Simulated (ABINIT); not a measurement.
Runs of ABINIT 10.8.3 (patched build) on Mg. Symmetry: P6_3/mmc, No. 194, hexagonal system. The conventional cell has a = 3.209 Å, b = 3.209 Å, c = 5.210 Å, α = 90.00°, β = 90.00°, γ = 120.00°. Mg (site symmetry -6m2) has 12 Mg at 3.20 to 3.21 Å as nearest neighbours. 

| task | level | potentials or basis | cell | cutoff (eV) | fine-grid cutoff | cell freedom (optcell) | cutoff smearing ecutsm (Ha) | optimiser (ionmov) | force stop (Ha/bohr) | gap on the mesh (eV) | pressure (GPa) | V0 of scaled cells (Å³/atom) | B0 (GPa) |
| --- | --- | --- | --- | --- | --- | --- | --- | --- | --- | --- | --- | --- | --- |
| equation of state | PBE | JTH PAW PBE v2.0 | as given | 517 | 1034.03 eV | - | - | - | - | - | - | 22.98 | 35 |
| equation of state | PW91 | JTH PAW PBE v2.0 | as given | 517 | 1034.03 eV | - | - | - | - | - | - | 22.99 | (b) |
| equation of state | WC | JTH PAW PBE v2.0 | as given | 517 | 1034.03 eV | - | - | - | - | - | - | (a) | 37 |
| band structure | HCTH407 | JTH PAW PBE v2.0 | as given | 517 | 1034.03 eV | - | - | - | - | none | (c) | - | - |
| equation of state | RPBE | JTH PAW PBE v2.0 | as given | 517 | 1034.03 eV | - | - | - | - | - | - | 23.73 | 32 |
| band structure | r2SCAN | JTH PAW LDA v2.0 | as given | 490 | 979.61 eV | - | - | - | - | none | - | - | - |
| relaxation of cell and atoms | revPBE+D3 | JTH PAW PBE v2.0 | relaxed to 20 GPa | 517 | 1034.03 eV | 2 | 0.5 | 2 | 0.0005 | none | 20.0 | - | - |
| band structure | PBE | JTH PAW PBE v2.0 | as given | 517 | 1034.03 eV | - | - | - | - | none | -0.8 | - | - |

Alike in all rows: no spin polarisation; k mesh 10 × 10 × 5; smearing fermi-dirac 0.05 eV.

**Question.** Estimate the missing entries.

**Answer.** (a) 22.62; (b) 34; (c) -1.8.

Caveats: the PAW data sets were made with another functional, which shifts forces and pressure a little (some runs); pressures at fixed basis lie under the slope of the energies (some runs); the cell was scaled at fixed shape and fractional positions, which overstates the stiffness of a crystal with free parameters, most of all of layers and chains (some runs); the volume moved by over 15 % (some runs); pairwise dispersion overbinds metals, which lowers pressure and volume (some runs).

A gap of «none» marks a metal or a gap under the smearing width.

Cost: 8 timed runs behind this (inputs of 2 atoms) took 32 s to 2 min of wall time each (median 91 s), on one thread of Arm Neoverse V1. Among them: PBE band structure, 32 s; HCTH407 band structure, 50 s; RPBE equation of state, 90 s; WC equation of state, 91 s; r2SCAN band structure, 1.9 min; revPBE+D3 cell relaxation, 2 min. Launch command: `abinit run.abi > log 2>&1`. The times give a sense of scale, and aren't a controlled comparison. The hosts were shared with other jobs, which can slow a run.
